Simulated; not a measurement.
Density of states of Co2C (Pnnm, a = 4.301 Å, b = 4.313 Å, c = 2.841 Å, α = 90.00°, β = 90.00°, γ = 90.00°), in states per eV and primitive cell, averaged over bins of 0.5 eV. Method: DFT PBEsol, scalar-relativistic, plane waves, PAW.

Cutoff 420 eV; k points 8×8×12 on the computed 6-atom cell (Γ-centred); Gaussian smearing, width 0.10 eV; no spin polarisation.

The cell is relaxed at this level. The states (both spins) are summed by tetrahedra on a 12×12×18 mesh at the self-consistent density. Energies are bin centres; the table starts no lower than −8 eV and ends at 6 eV, or lower where the solved bands end.

It is a metal at this level.

```tsv
E − E_F (eV)	total	Co 3d	C 2p	Co 4s	C 2s
-7.60	0.83	0.23	0.43	0.14	0.01
-7.10	3.57	1.06	1.80	0.55	0.08
-6.60	3.53	1.19	1.73	0.44	0.10
-6.10	2.00	0.87	0.92	0.14	0.04
-5.60	4.00	1.82	1.89	0.18	0.04
-5.10	6.85	3.21	3.39	0.10	0.02
-4.60	2.88	1.26	1.51	0.02	0.01
-4.10	0.44	0.26	0.13	0.02	0.01
-3.60	3.28	2.83	0.11	0.18	0.03
-3.10	7.19	6.47	0.15	0.24	0.04
-2.60	6.32	5.64	0.14	0.29	0.02
-2.10	6.43	5.92	0.13	0.19	0.01
-1.60	6.12	5.84	0.11	0.07	0.01
-1.10	9.44	9.13	0.18	0.04	0.01
-0.60	11.47	11.12	0.19	0.06	0.03
-0.10	6.82	6.55	0.12	0.07	0.04
0.40	3.25	2.74	0.23	0.09	0.11
0.90	2.30	1.68	0.33	0.09	0.11
1.40	1.51	0.96	0.36	0.07	0.06
1.90	3.77	2.19	1.10	0.20	0.16
2.40	4.38	2.32	1.56	0.18	0.16
2.90	3.88	1.87	1.68	0.11	0.09
3.40	2.15	0.94	1.02	0.05	0.05
3.90	1.01	0.39	0.45	0.04	0.03
4.40	0.80	0.26	0.35	0.05	0.02
4.90	0.57	0.15	0.20	0.06	0.01
5.40	0.59	0.12	0.16	0.10	0.03
```

The columns after the total are the main Löwdin projections on the occupied valence shells of the potentials; 2 others are left out. The rest of the total lies in those, in shells that are empty in the free atom, which aren't projected, and between the atoms.

A ferromagnetic start lost its moments in a first run, so spin was left out; other magnetic orders weren't tried.

Cost: 1 run of about 2.7 core-minutes, on Arm Neoverse V2 (shared hosts).